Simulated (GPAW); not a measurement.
# EuF2 (Fm-3m) in GPAW: convergence with smearing width (eV)

Aim: find how far smearing width (eV) must go before the results for EuF2 settle, at PBE. This setting moves, with any that are tied to it; all else stays.

All numbers are computed with GPAW 26.7.0; they aren't measurements. Logs are shortened: lines on timing, memory, paths and dates and some standing lists are left out, and cuts for length are marked. The log counts tension as positive stress, the text compression.

**1. Starting point**

It takes space group Fm-3m (No. 225, cubic). Conventional cell: a = 5.796 Å, b = 5.796 Å, c = 5.796 Å, α = 90.00°, β = 90.00°, γ = 90.00°. Around Eu (site symmetry m-3m) lie 8 F at 2.51 Å. F (site symmetry -43m) has 4 Eu at 2.51 Å as nearest neighbours.

**2. With smearing width (eV) 0.5**

run.py

```python
from ase.dft.bandgap import bandgap
from ase.io import read, write
from ase.units import GPa
from gpaw import GPAW, PW

atoms = read('POSCAR')
atoms.set_initial_magnetic_moments([7.0, 0.0, 0.0])

calc = GPAW(mode=PW(800),
            xc='PBE',
            kpts={'size': (6, 6, 6), 'gamma': True},
            occupations={'name': 'fermi-dirac', 'width': 0.5},
            nbands=31,
            convergence={'density': 1e-05, 'energy': 1e-05},
            maxiter=100,
            txt='gpaw.txt')
atoms.calc = calc
energy = atoms.get_potential_energy()
forces = atoms.get_forces()
stress = atoms.get_stress()
calc.write('gs.gpw')
write('result.traj', atoms)
print(f'Energy: {energy:.6f} eV')
print('Forces (eV/A):')
print(forces.round(4))
print('Stress (GPa):', (stress / GPa).round(3))
print('Moments:', calc.get_magnetic_moments().round(3))
print('Fermi level:', round(calc.get_fermi_level(), 4), 'eV')
print(f'Gap: {bandgap(calc)[0]:.4f} eV, direct: {bandgap(calc, direct=True)[0]:.4f} eV')
```

POSCAR

```
EuF2
1.0
    0.0000000000      2.8980000000      2.8980000000
    2.8980000000      0.0000000000      2.8980000000
    2.8980000000      2.8980000000      0.0000000000
Eu F
1 2
Direct
    0.0000000000      0.0000000000      0.0000000000
    0.7500000000      0.7500000000      0.7500000000
    0.2500000000      0.2500000000      0.2500000000
```

Potentials or basis: GPAW PAW data sets (gpaw-data 1.2.1), pw.

The run is started by

```
$ OMP_NUM_THREADS=1 python run.py
```

gpaw.txt:

```text
__  _  _
 | _ |_)|_||  |
 |__||  | ||/\| - 26.7.0

Input parameters:
  mode=PW(ecut=800.0),
  convergence={'density': 1e-05, 'energy': 1e-05},
  kpts=MonkhorstPack(size=(6, 6, 6), gamma=True),
  maxiter=100,
  nbands=31,
  occupations=Occupations(name='fermi-dirac', width=0.5),
  xc=XC(name='PBE')

Diagonalizing LCAO Hamiltonian
Converting LCAO to pw mode

                     F

            F

       Eu

Atoms  # Å, Bohr magnetons
|   | symbol |        x |        y |        z |    initial magnetic moments |
|---|--------|----------|----------|----------|-----------------------------|
| 0 |     Eu | 0.000000 | 0.000000 | 0.000000 | ( 0.0000,  0.0000,  7.0000) |
| 1 |      F | 4.347000 | 4.347000 | 4.347000 | ( 0.0000,  0.0000,  0.0000) |
| 2 |      F | 1.449000 | 1.449000 | 1.449000 | ( 0.0000,  0.0000,  0.0000) |

Unit cell  # Å
| periodic |        x |        y |        z |  lengths |    angles |
|----------|----------|----------|----------|----------|-----------|
|      yes | 0.000000 | 2.898000 | 2.898000 | 4.098391 | 60.000000 |
|      yes | 2.898000 | 0.000000 | 2.898000 | 4.098391 | 60.000000 |
|      yes | 2.898000 | 2.898000 | 0.000000 | 4.098391 | 60.000000 |

Number of symmetries: 48
[... 51 lines left out ...]

BZ-sampling:
  Number of BZ points: 216
  Number of IBZ points: 16

  Monkhorst-Pack size: [6, 6, 6]
  Monkhorst-Pack shift: [0.08333333333333333, 0.08333333333333333, 0.08333333333333333]

K-points  # in reciprocal-cell coordinates
|     |                                coordinates |     weight |
|-----|--------------------------------------------|------------|
|   0 | (  0.00000000,   0.00000000,   0.00000000) | 0.00462963 |
|   1 | (  0.16666667,   0.16666667,   0.00000000) | 0.02777778 |
|   2 | (  0.16666667,   0.16666667,   0.16666667) | 0.03703704 |
|   3 | (  0.33333333,   0.16666667,   0.16666667) | 0.05555556 |
|   4 | (  0.33333333,   0.33333333,  -0.33333333) | 0.05555556 |
|   5 | (  0.33333333,   0.33333333,   0.00000000) | 0.02777778 |
|   6 | (  0.33333333,   0.33333333,   0.16666667) | 0.11111111 |
|   7 | (  0.33333333,   0.33333333,   0.33333333) | 0.03703704 |
|   8 | (  0.50000000,   0.33333333,  -0.33333333) | 0.11111111 |
|   9 | (  0.50000000,   0.33333333,  -0.16666667) | 0.05555556 |
| ... |                                            |            |
|  15 | (  0.50000000,   0.50000000,   0.50000000) | 0.01851852 |

Plane wave coefficients: 2529
Cutoff: 800.0 eV

Spin-components: 2 (collinear spins)
Bands:           31
Projectors:      18
Spin-degeneracy: 1
Datatype:        complex128

Parallelization:
  kpt:    1
  domain: 1
  band:   1

Density:
  Valence electrons: 31.0
  Components: 2
  Grid points: [27 27 27]
  Charge: 0.0  # |e|

Potential:
  Grid points: [27 27 27]

species:
  Eu:
    name:    Europium
    Z:       63.0
    valence: 17
    core:    46
    charge:  0.0  # [|e|]
    compensation charges:
      type: gauss
      rc: 0.35  # [Å]
      lmax: 2
    cutoffs:
      filter: 1.17  # [Å]
      core: 1.91  # [Å]
    projectors
    | kind |    occ | energy [eV] | rcut [Å] |
    |------|--------|-------------|----------|
    |   5s |  2.000 |     -44.666 |    1.164 |
    |   6s |  2.000 |      -3.623 |    1.164 |
    |   5p |  6.000 |     -23.775 |    1.164 |
    |   6p |  0.000 |      -1.197 |    1.164 |
    |   5d |  0.000 |      -1.557 |    1.164 |
    |   4f |  7.000 |      -2.712 |    1.164 |
    |    d |        |      25.654 |    1.164 |
    |    f |        |      24.500 |    1.164 |

    Using partial waves for Eu as LCAO basis

  F:
    name:    Fluorine
    Z:       9.0
    valence: 7
    core:    2
    charge:  0.0  # [|e|]
    compensation charges:
      type: gauss
      rc: 0.20  # [Å]
      lmax: 2
    cutoffs:
      filter: 1.14  # [Å]
      core: 0.74  # [Å]
    projectors
    | kind |    occ | energy [eV] | rcut [Å] |
    |------|--------|-------------|----------|
    |   2s |  2.000 |     -29.898 |    0.635 |
    |   2p |  5.000 |     -11.110 |    0.635 |
    |    s |        |      -2.687 |    0.635 |
    |    p |        |      16.102 |    0.635 |
    |    d |        |       0.000 |    0.635 |

    Using partial waves for F as LCAO basis

Reference energy: -300508.973182  # eV

eigensolver:
  PPCG
  Converge bands: occupied
  niter=2

density mixing:
  MSR1-Mixer
  Pratt-step length: 0.05
  Maximum mixing coefficient: 0.75
  Old densities: 10
  SVD Regularization: 0.005
  Good broyden scale: 1.0
  Trust region scale: 1.0
  Backstep threshold: 4.0
  History deletion threshold: 6.0
  Fourier metric: weight=20.0, sigma=0.015

occupation numbers:
  Fermi-Dirac:
    width: 0.5000  # eV

poisson solver:
  ecut: 6400.0  # eV

xc functional:
  name: PBE with 2 nearest neighbor stencil

convergence criteria:
- Maximum integral of absolute [dens]ity change: 1e-05 electrons / valence electron
- Maximum [total energy] change in last 3 cyles: 1e-05 eV / valence electron
- Maximum integral of absolute [eigenst]ate change: 4e-08 eV^2 / valence electron
maximum number of iterations: 100

SCF iterations
|iter     | |      energy | eigst |  dens |  magmom |
|---------|-|-------------|-------|-------|---------|
|iter:   1| |  -25.727429 | -0.74 |       |  +7.0067|
|iter:   2| |  -25.230120 | -1.91 | -1.01 |  +6.9693|
|iter:   3| |  -24.808221 | -1.46 | -1.15 |  +6.9290|
|iter:   4| |  -24.715001 | -1.06 | -1.37 |  +6.8776|
|iter:   5| |  -24.686523 | -3.70 | -1.54 |  +6.8548|
|iter:   6| |  -24.664542 | -3.40 | -1.69 |  +6.8036|
|iter:   7| |  -24.667149 | -4.51 | -2.34 |  +6.7956|
|iter:   8| |  -24.672444 | -5.07 | -2.79 |  +6.8040|
|iter:   9| |  -24.670625 | -6.02 | -3.17 |  +6.8068|
|iter:  10| |  -24.669505 | -6.29 | -3.50 |  +6.8099|
|iter:  11| |  -24.669387 | -7.25 | -3.99 |  +6.8121|
|iter:  12| |  -24.669430c| -8.10c| -4.42 |  +6.8130|
|iter:  13| |  -24.669490c| -8.42c| -4.76 |  +6.8135|
|iter:  14| |  -24.669499c| -8.23c| -5.46c|  +6.8136|

Converged in 14 steps
Energy contributions relative to reference atoms: (reference = -300508.973182)

Energy contributions:
  Kinetic:          30.082158
  Coulomb:         -29.081184
  Zero:              0.211782
  External:          0.000000
  Xc:              -25.367125
  Entropy:          -1.030260
  Spinorbit:         0.000000
  ----------------------------
  Free energy:     -25.184629
  Extrapolated:    -24.669499

dipole moment: (-32.151155, -32.151155, -32.151155)  # |e|*Ang

Total magnetic moment: (0.000000, 0.000000, 6.813600)

Local magnetic moments
|        x |        y |         z |
|----------|----------|-----------|
| 0.000000 | 0.000000 |  6.529965 |  # Eu   0
| 0.000000 | 0.000000 | -0.003208 |  # F    1
| 0.000000 | 0.000000 | -0.003208 |  # F    2

Fermi level: 9.191
Eigenvalues  # (at kpt = [0.000, 0.000, 0.000])
| band index |      eig [eV] | occ [0-1] |      eig [eV] | occ [0-1] |
|------------|---------------|-----------|---------------|-----------|
|          0 |       -33.629 |     1.000 |       -30.613 |     1.000 |
|        ... |               |           |               |           |
|          9 |         1.982 |     1.000 |         2.042 |     1.000 |
|         10 |         1.982 |     1.000 |         2.042 |     1.000 |
|         11 |         1.982 |     1.000 |         2.042 |     1.000 |
|         12 |         7.606 |     0.960 |         8.972 |     0.608 |
|         13 |         7.606 |     0.960 |        12.175 |     0.003 |
|         14 |         7.606 |     0.960 |        12.175 |     0.003 |
|         15 |         7.638 |     0.957 |        12.246 |     0.002 |
|         16 |         7.648 |     0.956 |        12.246 |     0.002 |
|         17 |         7.648 |     0.956 |        12.246 |     0.002 |
|         18 |         7.648 |     0.956 |        12.320 |     0.002 |
|         19 |         8.463 |     0.811 |        12.320 |     0.002 |
|         20 |        11.211 |     0.017 |        12.320 |     0.002 |
|         21 |        11.211 |     0.017 |        12.355 |     0.002 |
|         22 |        13.914 |     0.000 |        14.851 |     0.000 |
|         23 |        13.914 |     0.000 |        14.851 |     0.000 |
|        ... |               |           |               |           |
|         30 |        27.758 |     0.000 |        28.393 |     0.000 |

No gap
No difference between direct/indirect transitions

Forces  # eV/Ang
|       x |        y |       z |
|---------|----------|---------|
| 0.00000 | -0.00000 | 0.00000 |  # Eu   0
| 0.00000 |  0.00000 | 0.00000 |  # F    1
| 0.00000 |  0.00000 | 0.00000 |  # F    2

Stress tensor  # eV/Ang^3
|         x |         y |         z |
|-----------|-----------|-----------|
| -0.008291 | -0.000000 | -0.000000 |
| -0.000000 | -0.008291 |  0.000000 |
| -0.000000 |  0.000000 | -0.008291 |

# Writing to gs.gpw (mode='')
```

Wall time 65 s (1 thread of Arm Neoverse V2, shared host); peak memory 0.24 GiB.

Results:

```
Free energy            : -25.1846 eV
Pressure               : 1.3 GPa
Band gap on the k mesh : none (metal or under the smearing width)
Net moment             : 6.81 μB per cell
Site moments           : Eu +6.53; F -0.00 μB
```

**3. With smearing width (eV) 0.3**

run.py: that of step 2 with these lines changed.

```diff
@@ -11,3 +11,3 @@
             kpts={'size': (6, 6, 6), 'gamma': True},
-            occupations={'name': 'fermi-dirac', 'width': 0.5},
+            occupations={'name': 'fermi-dirac', 'width': 0.3},
             nbands=31,
```

POSCAR is that of step 2.

Potentials or basis: GPAW PAW data sets (gpaw-data 1.2.1), pw.

The run is started by

```
$ OMP_NUM_THREADS=1 python run.py
```

Wall time 59 s (1 thread of Arm Neoverse V2, shared host); peak memory 0.24 GiB.

What came out:

```yaml
Free_energy: -24.8756 eV
Pressure: 1.8 GPa
Band_gap_on_the_k_mesh: none (metal or under the smearing width)
Net_moment: 6.94 μB per cell
Site_moments: Eu +6.64; F -0.00 μB
```

**4. With smearing width (eV) 0.2**

run.py: that of step 3 with these lines changed.

```diff
@@ -11,3 +11,3 @@
             kpts={'size': (6, 6, 6), 'gamma': True},
-            occupations={'name': 'fermi-dirac', 'width': 0.3},
+            occupations={'name': 'fermi-dirac', 'width': 0.2},
             nbands=31,
```

POSCAR is that of step 3.

The run is started by

```
$ OMP_NUM_THREADS=1 python run.py
```

Wall time 55 s (1 thread of Arm Neoverse V2, shared host); peak memory 0.24 GiB.

The run converged. Its results:

| Item | Value |
| --- | --- |
| Free energy | -24.7911 eV |
| Pressure | 2.0 GPa |
| Band gap on the k mesh | none (metal or under the smearing width) |
| Net moment | 6.97 μB per cell |
| Site moments | Eu +6.68; F -0.01 μB |

**5. With smearing width (eV) 0.15**

run.py: that of step 4 with these lines changed.

```diff
@@ -11,3 +11,3 @@
             kpts={'size': (6, 6, 6), 'gamma': True},
-            occupations={'name': 'fermi-dirac', 'width': 0.2},
+            occupations={'name': 'fermi-dirac', 'width': 0.15},
             nbands=31,
```

POSCAR is that of step 4.

The run is started by

```
$ OMP_NUM_THREADS=1 python run.py
```

It took 55 s on 1 thread of Arm Neoverse V2, shared host; peak memory 0.24 GiB.

Results (log left out):

| Item | Value |
| --- | --- |
| Free energy | -24.7662 eV |
| Pressure | 2.1 GPa |
| Band gap on the k mesh | none (metal or under the smearing width) |
| Net moment | 6.98 μB per cell |
| Site moments | Eu +6.70; F -0.01 μB |

**6. With smearing width (eV) 0.1**

run.py: that of step 5 with these lines changed.

```diff
@@ -11,3 +11,3 @@
             kpts={'size': (6, 6, 6), 'gamma': True},
-            occupations={'name': 'fermi-dirac', 'width': 0.15},
+            occupations={'name': 'fermi-dirac', 'width': 0.1},
             nbands=31,
```

POSCAR is that of step 5.

Potentials or basis: GPAW PAW data sets (gpaw-data 1.2.1), pw.

The run is started by

```
$ OMP_NUM_THREADS=1 python run.py
```

It took 54 s on 1 thread of Arm Neoverse V2, shared host; peak memory 0.24 GiB.

It converged, with:

```yaml
Free_energy: -24.7509 eV
Pressure: 2.0 GPa
Band_gap_on_the_k_mesh: none (metal or under the smearing width)
Net_moment: 6.99 μB per cell
Site_moments: Eu +6.71; F -0.01 μB
```

**7. With smearing width (eV) 0.05**

run.py: that of step 6 with these lines changed.

```diff
@@ -11,3 +11,3 @@
             kpts={'size': (6, 6, 6), 'gamma': True},
-            occupations={'name': 'fermi-dirac', 'width': 0.1},
+            occupations={'name': 'fermi-dirac', 'width': 0.05},
             nbands=31,
```

POSCAR is that of step 6.

The run is started by

```
$ OMP_NUM_THREADS=1 python run.py
```

It took 58 s on 1 thread of Arm Neoverse V2, shared host; peak memory 0.24 GiB.

It converged, with:

```
Free energy            : -24.7432 eV
Pressure               : 2.0 GPa
Band gap on the k mesh : none (metal or under the smearing width)
Net moment             : 6.99 μB per cell
Site moments           : Eu +6.72; F -0.01 μB
```

**8. With smearing width (eV) 0.025**

run.py: that of step 7 with these lines changed.

```diff
@@ -11,3 +11,3 @@
             kpts={'size': (6, 6, 6), 'gamma': True},
-            occupations={'name': 'fermi-dirac', 'width': 0.05},
+            occupations={'name': 'fermi-dirac', 'width': 0.025},
             nbands=31,
```

POSCAR is that of step 7.

The run is started by

```
$ OMP_NUM_THREADS=1 python run.py
```

It took 56 s on 1 thread of Arm Neoverse V2, shared host; peak memory 0.24 GiB.

It converged, with:

* Free energy: -24.7416 eV
* Pressure: 2.0 GPa
* Band gap on the k mesh: none (metal or under the smearing width)
* Net moment: 6.99 μB per cell
* Site moments: Eu +6.72; F -0.01 μB

**9. With smearing width (eV) 0.01**

run.py: that of step 8 with these lines changed.

```diff
@@ -11,3 +11,3 @@
             kpts={'size': (6, 6, 6), 'gamma': True},
-            occupations={'name': 'fermi-dirac', 'width': 0.025},
+            occupations={'name': 'fermi-dirac', 'width': 0.01},
             nbands=31,
```

POSCAR is that of step 8.

Potentials or basis: GPAW PAW data sets (gpaw-data 1.2.1), pw.

The run is started by

```
$ OMP_NUM_THREADS=1 python run.py
```

It took 55 s on 1 thread of Arm Neoverse V2, shared host; peak memory 0.24 GiB.

It converged, with:

* Free energy: -24.7410 eV
* Pressure: 2.0 GPa
* Band gap on the k mesh: none (metal or under the smearing width)
* Net moment: 7.00 μB per cell
* Site moments: Eu +6.73; F -0.01 μB

**10. The series at a glance**

```tsv
smearing width (eV)	energy less the tightest run, at zero smearing (meV/atom)	pressure (GPa)	largest site moment (μB)	SCF cycles	CPU time (s)	peak memory (GiB)
0.5	23.79	1.33	6.53	14	65	0.24
0.3	8.98	1.80	6.64	13	59	0.24
0.2	3.56	2.02	6.68	12	55	0.24
0.15	1.41	2.07	6.70	12	55	0.24
0.1	0.48	2.05	6.71	12	54	0.24
0.05	-0.10	1.99	6.72	13	58	0.24
0.025	-0.04	1.98	6.72	12	56	0.24
0.01	0.00	1.96	6.73	12	55	0.24
```

Against the tightest run, the energy stays within 1 meV/atom from 0.1 on; the pressure stays within 0.1 GPa from 0.1 on; the largest site moment stays within 0.02 μB from 0.1 on. Narrower smearing needs a denser k mesh, so at a fixed mesh the narrowest width isn't the most accurate. The tightest run that finished is the yardstick and may itself not be fully converged.

Caveats: one-centre terms of the f shell are cut off; spin-orbit coupling is left out, which moves the levels of the heavy elements; a cell with one magnetic atom can't hold antiferromagnetic order, which such compounds often take; without U or exact exchange the f levels are misplaced, which can close gaps and shift moments and volumes.
